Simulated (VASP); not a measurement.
A run of VASP 6.6.1:

Contents of INCAR:

```
ALGO = Fast
EDIFF = 1E-6
ENCUT = 520
GGA = PE
ISIF = 2
ISMEAR = -1
LASPH = True
LCHARG = False
LMAXMIX = 4
LREAL = False
LWAVE = False
NELM = 100
PREC = Accurate
SIGMA = 0.05
```

Contents of KPOINTS:

```
k-points
0
Gamma
  5 5 5
```

The input POSCAR:

```
BW2
1.0
   -2.7840000000      2.7840000000      2.3720000000
    2.7840000000     -2.7840000000      2.3720000000
    2.7840000000      2.7840000000     -2.3720000000
W B
4 2
Direct
    0.8308000000      0.6692000000      0.5000000000
    0.3308000000      0.8308000000      0.1616000000
    0.1692000000      0.3308000000      0.5000000000
    0.6692000000      0.1692000000      0.8384000000
    0.7500000000      0.7500000000      0.0000000000
    0.2500000000      0.2500000000      0.0000000000
```

The input KPOINTS_OPT:

```
path GXMGZPNZ1M,XP
15
line-mode
reciprocal
 0.0000000000  0.0000000000  0.0000000000  G
 0.0000000000  0.0000000000  0.5000000000  X

 0.0000000000  0.0000000000  0.5000000000  X
-0.5000000000  0.5000000000  0.5000000000  M

-0.5000000000  0.5000000000  0.5000000000  M
 0.0000000000  0.0000000000  0.0000000000  G

 0.0000000000  0.0000000000  0.0000000000  G
 0.4314808966  0.4314808966 -0.4314808966  Z

 0.4314808966  0.4314808966 -0.4314808966  Z
 0.2500000000  0.2500000000  0.2500000000  P

 0.2500000000  0.2500000000  0.2500000000  P
 0.0000000000  0.5000000000  0.0000000000  N

 0.0000000000  0.5000000000  0.0000000000  N
-0.4314808966  0.5685191034  0.4314808966  Z1

-0.4314808966  0.5685191034  0.4314808966  Z1
-0.5000000000  0.5000000000  0.5000000000  M

 0.0000000000  0.0000000000  0.5000000000  X
 0.2500000000  0.2500000000  0.2500000000  P
```

Potentials or basis: VASP PAW PBE potentials, release 64 (W_sv, B).

The run is started by

```console
$ cat potpaw_PBE.64/W_sv/POTCAR potpaw_PBE.64/B/POTCAR > POTCAR
$ mpirun -np 1 vasp_std > vasp.out
```

Hardware: 1 thread of Intel(R) Xeon(R) Platinum 8488C (Sapphire Rapids), with other jobs on the host.

Q: How long does it take, and how much memory?

A: It took 5.9 min on 1 thread of Intel(R) Xeon(R) Platinum 8488C (Sapphire Rapids), on a shared host, peak memory 0.24 GiB. Counts: scf iterations 87, k points 18.
